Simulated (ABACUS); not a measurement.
## LuN in ABACUS: convergence with k mesh

Input of the first run (k mesh 1 × 1 × 1); the others differ in this setting and in those tied to it:

Contents of INPUT:

```
INPUT_PARAMETERS
suffix              LuN
calculation         scf
basis_type          pw
pseudo_dir          ./
symmetry            1
dft_functional      pbe
ecutwfc             100
pseudo_rcut         7
nspin               1
nbands              19
ks_solver           dav
smearing_method     fd
smearing_sigma      0.00734986
scf_thr             1e-08
scf_nmax            100
mixing_type         broyden
mixing_beta         0.7
cal_force           1
cal_stress          1
```

File STRU:

```
ATOMIC_SPECIES
Lu 174.9668 Lu.upf
N 14.0070 N.upf

LATTICE_CONSTANT
1.8897261246

LATTICE_VECTORS
0.0000000000 2.3830000000 2.3830000000
2.3830000000 0.0000000000 2.3830000000
2.3830000000 2.3830000000 0.0000000000

ATOMIC_POSITIONS
Direct

Lu
0.0
1
0.0000000000 0.0000000000 0.0000000000 1 1 1

N
0.0
1
0.5000000000 0.5000000000 0.5000000000 1 1 1
```

The input KPT:

```
K_POINTS
0
Gamma
1 1 1 0 0 0
```

Potentials or basis: PseudoDojo NC SR 0.4.1 PBE standard, plane waves.

Command:

```bash
$ OMP_NUM_THREADS=1 mpirun -np 4 abacus > log
```

Hardware: 4 MPI ranks on Intel(R) Xeon(R) 6975P-C (Granite Rapids) (shared host).

Task: The values tried are 1 × 1 × 1, 2 × 2 × 2, 3 × 3 × 3, 4 × 4 × 4, 6 × 6 × 6, 7 × 7 × 7, 8 × 8 × 8, 10 × 10 × 10, 12 × 12 × 12, loosest first. From which on does the energy stay within 1 meV/atom of the tightest run that finished?

Result: From 8 × 8 × 8 on.

```csv
k mesh,"energy less the tightest run, at zero smearing (meV/atom)",pressure (GPa),SCF cycles,CPU time (s)
1 × 1 × 1,7950.73,75.68,21,4.1
2 × 2 × 2,607.75,-0.78,11,4.9
3 × 3 × 3,131.09,1.49,11,7.7
4 × 4 × 4,32.10,-0.83,10,11
6 × 6 × 6,4.65,-0.81,10,17
7 × 7 × 7,2.46,-0.79,10,23
8 × 8 × 8,0.99,-0.80,10,29
10 × 10 × 10,0.23,-0.81,10,45
12 × 12 × 12,0.00,-0.81,10,70
```

Against the tightest run, the pressure stays within 0.1 GPa from 4 × 4 × 4 on. Meshes of other sizes hit other points, so gaps and Fermi surfaces needn't settle smoothly. The tightest run that finished is the yardstick and may itself not be fully converged.

Spin-orbit coupling is left out, which matters for the levels of Lu.
